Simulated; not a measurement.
**A run on C that went wrong**

The input below was meant for crystalline C, with PBE, plane waves and PAW.

```yaml
crystal:
  lattice:
    - [1.22804797, -2.12706182, 0.0]
    - [1.22804797, 2.12706182, 0.0]
    - [0.0, 0.0, 7.17326776]
  atoms:
    - { symbol: C, position: [0.0415481142, 0.872067854, 0.7616914972] }
    - { symbol: C, position: [0.5611972282, 0.3666555425, 0.2396040473] }
    - { symbol: C, position: [0.975212007, 0.1077966099, 0.2598391235] }
    - { symbol: C, position: [0.4831163794, 0.6214574256, 0.7394209038] }
basis:
  ecutwfc: 420
kpoints:
  mp_grid: { grid: [12, 12, 4] }
hamiltonian:
  xc: pbe
scf:
  occupations: { method: gaussian, width: 0.1 }
output:
  forces: true
  stress: true
  eigenvalues: true
relax:
  adjacent_minimum: "off"
  f_tol: 0.005
  max_steps: 2
  cell: { stress_tol: 0.05 }
```

Command:

```bash
dft run input.yaml --threads 1 --pin off --max-ram 2560MiB --backend cpu --events-out ev --progress --plain --runs-dir out
```

From the log (HF is the Harris–Foulkes energy, dr2 the density residual in eV):

```text
Symmetry: 1 space group operations
Space group: P1 (ITA 1), of the structure as read, at distance tolerance 3.3e-5 Å
k-points: 292 of 576 (time reversal used)
Initial density: superposition of atomic densities, corrected by the library's trained network
SCF iter   1: HF=-1000.668611 eV  Δρ=8.21e-3  dr2=2.16e-2
SCF iter   2: HF=-1000.668042 eV  Δρ=1.99e-3  dr2=1.28e-3
SCF iter   3: HF=-1000.667597 eV  Δρ=6.45e-4  dr2=4.56e-4
SCF iter   4: HF=-1000.667475 eV  Δρ=2.84e-4  dr2=3.13e-5
   ...
SCF 1 converged in 6 iterations: F = -1000.667423 eV  dr2 = 9.00e-8
relax step   1: F+E_penalty+E_count = -1000.66742309 eV  Δ(F+E_penalty+E_count) = +0.000e0 eV  max|allowed force component| = 1.373e1 eV/Å  Δτ_max = 0.0000 Å  P = +24.253 GPa  Ω = 37.475 Å³  (6 SCF iters, dr2 threshold 1.00e-7 eV, accepted)
Crystal: 4 atoms, lattice volume = 40.064 Å³
Basis set: ecut = 420 eV, 783 PW (Γ), exchange–correlation on 36×36×96 points (8 copies of the dense FFT grid, shifted against one another)
Initial density: handed on by an earlier stage of this run
SCF iter   8: HF=-1002.952214 eV  Δρ=3.23e-6  dr2=1.33e-9
SCF iter   9: HF=-1002.952214 eV  Δρ=1.00e-6  dr2=3.50e-10
SCF iter  10: F=-1002.952214 eV  HF=-1002.952214 eV  Δρ=2.14e-7  dr2=9.30e-12
SCF 2 converged in 10 iterations: F = -1002.952214 eV  dr2 = 9.30e-12
relax step   2: F+E_penalty+E_count = -1002.95221368 eV  Δ(F+E_penalty+E_count) = -2.285e0 eV  max|allowed force component| = 5.802e0 eV/Å  Δτ_max = 0.1196 Å  P = -8.072 GPa  Ω = 40.064 Å³  energy of the carried Pulay correction = -9.858e-3 eV  (10 SCF iters, accepted)
Step failed. What follows is not a result of the run: it is the report of the last solve that finished, which converged after 10 SCF iterations.
Free energy (F): -1002.952214 eV
E sigma→0 (E₀):  -1002.952213 eV
Entropy (-TS):   -0.000000 eV (-0.000 meV/atom)
Fermi energy:    5.617579 eV
--- Forces (eV/Å), atoms counted from 1 ---
  atom   1  C      5.80173231    -1.58010620     0.56662895
  atom   2  C      4.55027321    -0.46996939    -0.67502401
  atom   3  C     -4.54988379     0.46908622     0.67641961
  atom   4  C     -5.80212190     1.58098951    -0.56802473
--- Stress (GPa, compression-positive) ---
       -2.165623     -21.304022      -0.071952
      -21.304026     -24.160981       0.206836
       -0.071952       0.206837       0.339815
  P = ⅓ Tr σ = -8.6623 GPa (-86.623 kbar)
```

**Question.** Which fault does the input hold?
A. A functional's name that the program doesn't know
B. Starting moments far too small
C. Spin-orbit coupling without non-collinear spin
D. A relaxation cut at too few steps
E. Too few SCF iterations allowed

**Answer.** D. Forces or stress still stood over their tolerances at the last step allowed. The cure is more steps.

Fix:

```diff
 relax:
-  max_steps: 2
+  max_steps: 100
```

The mended run converges, with a pressure of 0.01 GPa, no gap.

The mended run took 5.4 min on 1 thread of Intel(R) Xeon(R) Platinum 8259CL CPU @ 2.50GHz (Skylake/Cascade Lake), with other jobs on the host, peak memory 0.54 GiB.

This form isn't the element's structure at ambient conditions.